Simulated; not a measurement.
# Be$_{2}$Ag: levels along high-symmetry lines

```
CELL_PARAMETERS angstrom
0.00000 3.14350 3.14350
3.14350 0.00000 3.14350
3.14350 3.14350 0.00000
ATOMIC_POSITIONS crystal
Be 0.12500 0.12500 0.12500
Be 0.62500 0.12500 0.12500
Be 0.12500 0.12500 0.62500
Be 0.12500 0.62500 0.12500
Ag 0.50000 0.50000 0.50000
Ag 0.75000 0.75000 0.75000
```

Atom numbers follow the list: Be1, Be2, Be3, Be4, Ag5, Ag6.

The cell comes from COD entry 1509228, which wasn't checked; take it as a given geometry. It is an old determination, and later ones may differ.

Level of theory: DFT, PBE, all-electron LAPW, scalar-relativistic.

Numerical set-up: a Γ-centred 8×8×8 k mesh, Fermi–Dirac smearing of 0.05 eV, basis error target 0.5 meV/atom, no spin polarisation.

Points in fractions of the reciprocal vectors of this cell: Γ (0, 0, 0), X (0.5, 0, 0.5), U (0.625, 0.25, 0.625), K (0.375, 0.375, 0.75), L (0.5, 0.5, 0.5), W (0.5, 0.25, 0.75). The path joins them by straight lines in the order Γ–X–U–K–Γ–L–W–X; legs that retrace an earlier one aren't tabulated. Energies are in eV from the Fermi level.

(1) Metal or insulator at this level of theory?

(2) Tabulate bands 35 to 40, counted from the lowest band of the run, along the path.

## Answers

(1) No gap opens: metallic or semimetallic.

(2) 
```tsv
k (1/Å)	point	band 35	band 36	band 37	band 38	band 39	band 40
0.00	Γ	0.44	0.44	0.44	2.80	3.41	3.41
0.25		-0.35	-0.35	0.10	1.87	3.71	4.06
0.50		-1.68	-1.68	-0.70	-0.44	4.85	4.85
0.75		-2.87	-2.87	-1.98	-1.00	5.41	5.41
1.00	X	-3.51	-3.51	-1.61	-1.61	5.66	5.66
1.09		-3.73	-3.45	-1.61	-1.34	5.41	5.48
1.18		-4.17	-3.28	-1.63	-0.75	4.96	5.10
1.26		-4.33	-3.02	-1.68	-0.05	4.45	4.65
1.35	U	-4.25	-2.69	-1.75	0.70	3.94	4.23
1.51		-4.07	-3.07	-1.20	0.95	3.61	3.86
1.66		-3.78	-3.53	-0.75	0.97	3.52	3.54
1.81		-4.07	-3.07	-1.20	0.95	3.61	3.86
1.96	K	-4.25	-2.69	-1.75	0.70	3.94	4.23
2.23		-3.67	-2.16	-1.34	2.50	2.61	3.34
2.49		-2.45	-2.12	0.39	1.38	3.13	3.25
2.76		-0.78	-0.50	0.68	2.37	3.15	3.56
3.02	Γ	0.44	0.44	0.44	2.80	3.41	3.41
3.24		-0.67	0.29	0.29	3.08	3.22	3.22
3.46		-2.41	-0.15	-0.15	2.46	2.46	3.35
3.67		-2.83	-0.66	-0.66	2.03	2.03	3.57
3.89	L	-2.70	-0.90	-0.90	1.91	1.91	3.63
4.07		-2.64	-1.55	-1.14	2.07	2.29	3.92
4.24		-2.83	-2.73	-1.26	1.79	3.02	3.64
4.42		-3.78	-3.53	-0.75	0.97	3.52	3.54
4.60	W	-4.33	-4.33	0.05	0.05	3.60	3.60
4.72		-4.21	-4.21	-0.21	-0.21	3.89	3.89
4.85		-3.97	-3.97	-0.78	-0.78	4.55	4.55
4.97		-3.67	-3.67	-1.35	-1.35	5.27	5.27
5.10	X	-3.51	-3.51	-1.61	-1.61	5.66	5.66
```

Timing: the run behind this (6 atoms in its input) took 16 s of wall time on 2 threads (processor not recorded). The program was a development build.
